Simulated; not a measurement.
Varying the input for ZrNb

The reference input for the program (plane-wave DFT with PAW):

```yaml
crystal:
  lattice:
    - [1.720188, -2.439556, 0.0]
    - [1.720188, 2.439556, 0.0]
    - [0.0, 0.0, 4.869488]
  atoms:
    - { symbol: Zr, position: [0.5, 0.5, 0.5] }
    - { symbol: Nb, position: [0.0, 0.0, 0.0] }
basis:
  ecutwfc: 420
kpoints:
  mp_grid: { grid: [6, 6, 4] }
hamiltonian:
  xc: pbe
scf:
  occupations: { method: gaussian, width: 0.1 }
output:
  forces: true
  stress: true
  eigenvalues: true
```

Command:

```bash
dft run input.yaml --threads 1 --pin off --max-ram 1331MiB --backend cpu --events-out ev --progress --plain --runs-dir out
```

The run converges in 7 SCF iterations on 39 irreducible k-points: pressure -1.71 GPa, no gap.

These settings were drawn at random to show what each does; none of the numbers is a converged property of the crystal. Each trial's input is given as a difference from the reference's; energies are extrapolated to zero smearing where there is one, and pressure is positive in compression.

Trial 1:

```diff
 basis:
-  ecutwfc: 420
+  ecutwfc: 350
 kpoints:
-  mp_grid: { grid: [6, 6, 4] }
+  mp_grid: { grid: [5, 3, 5] }
 hamiltonian:
-  xc: pbe
+  xc: r2scan
```

The run converges in 11 SCF iterations on 24 irreducible k-points: pressure -4.12 GPa, no gap. It warns that the cutoff lies under the recommended one, 500 eV for these potentials; that the mesh lowers the symmetry.

Trial 2:

```diff
 hamiltonian:
-  xc: pbe
+  xc: pbesol
```

The run converges in 7 SCF iterations on 39 irreducible k-points: pressure -6.53 GPa, no gap.

Trial 3:

```diff
 scf:
+  mixing: { algorithm: broyden, beta: 0.37 }
+  initial_density: { chi_scale: 0, normalization: atom }
+  max_iter: 67
 output:
-  eigenvalues: true
+  eigenvalues: false
```

The run converges in 9 SCF iterations on 39 irreducible k-points: the reference's energy to 0.01 meV per atom, pressure -1.71 GPa.

Trial 4 (volume scaled):

```diff
 crystal:
   lattice:
-    - [1.720188, -2.439556, 0.0]
-    - [1.720188, 2.439556, 0.0]
-    - [0.0, 0.0, 4.869488]
+    - [1.674247095, -2.374402999, 0.0]
+    - [1.674247095, 2.374402999, 0.0]
+    - [0.0, 0.0, 4.7394390254]
 scf:
-  occupations: { method: gaussian, width: 0.1 }
+  occupations: { method: tetrahedron_uncorrected }
+  max_iter: 40
 output:
+  efg: {}
```

The run converges in 6 SCF iterations on 39 irreducible k-points: energy 114 meV per atom above the reference, pressure 10.53 GPa, no gap. It warns that the printed bands weren't solved further after the SCF; that field gradients leave spin–orbit coupling out.

Trial 5:

```diff
 basis:
-  ecutwfc: 420
+  ecutwfc: 450
 kpoints:
-  mp_grid: { grid: [6, 6, 4] }
+  mp_grid: { grid: [2, 2, 1], shift: [0.5, 0.5, 0] }
 scf:
+  self_checks: high
```

The run converges in 8 SCF iterations on 2 irreducible k-points: energy 654 meV per atom above the reference, pressure 10.77 GPa, no gap.

Trial 6:

```diff
 crystal:
+  symmetry: { time_reversal: false }
 kpoints:
-  mp_grid: { grid: [6, 6, 4] }
+  mp_grid: { grid: [2, 4, 3] }
 hamiltonian:
+  dispersion: none
 scf:
-  occupations: { method: gaussian, width: 0.1 }
+  occupations: { method: fermi_dirac, width: "0.02 Ry" }
+  max_iter: 30
+  convergence: { dr2_threshold: "1e-4 eV" }
```

The program refuses the input:

```text
Error: inconsistent input (crystal.symmetry.time_reversal, crystal.symmetry.detect): time_reversal: false is refused where crystal.symmetry.detect is not typed false — with detection left on, false cannot take time reversal from the run: detection, or the section that takes its place, decides whether it is kept …
```

Next try, with these keys changed back:

```diff
 crystal:
-  symmetry: { time_reversal: false }
```

The run converges in 6 SCF iterations on 12 irreducible k-points: pressure -6.37 GPa, no gap. It warns that the SCF threshold is loose for the forces; that the SCF threshold is loose for the stress; that the mesh lowers the symmetry.

Trial 7 (origin moved):

```diff
 crystal:
   atoms:
-    - { symbol: Zr, position: [0.5, 0.5, 0.5] }
-    - { symbol: Nb, position: [0.0, 0.0, 0.0] }
+    - { symbol: Zr, position: [0.758, 1.261, 0.875] }
+    - { symbol: Nb, position: [0.258, 0.761, 0.375] }
 basis:
-  ecutwfc: 420
+  ecutwfc: 400
 hamiltonian:
-  xc: pbe
+  xc: lda
 scf:
+  mixing:
+    beta: 0.045
+    ndim: 4
+    preconditioner: local_kerker
+    globalisation: backtrack
+  initial_density: { chi_scale: 0, normalization: atom }
+  max_iter: 70
```

The run converges in 23 SCF iterations on 39 irreducible k-points: pressure -9.92 GPa, no gap. It warns that the cutoff lies under the recommended one, 420 eV for these potentials.

Trial 8:

```diff
-basis:
-  ecutwfc: 420
+basis: {}
 hamiltonian:
-  xc: pbe
+  xc: blyp
 scf:
-  occupations: { method: gaussian, width: 0.1 }
+  occupations: { method: cold, width: 0.053 }
+  n_extra_bands: 3
+  max_iter: 40
```

The run converges in 7 SCF iterations on 39 irreducible k-points: pressure 2.28 GPa, no gap.

Wall times with 2 atoms in the input, where recorded: PBE single point (5 runs), 1.7 to 5.9 s each; PBEsol single point, 3.6 s; BLYP single point, 3.9 s; r2SCAN single point, 4.8 s; LDA single point, 7.5 s. They ran on one thread (processor not recorded). Each time covers all that its run computed. The program was a development build.
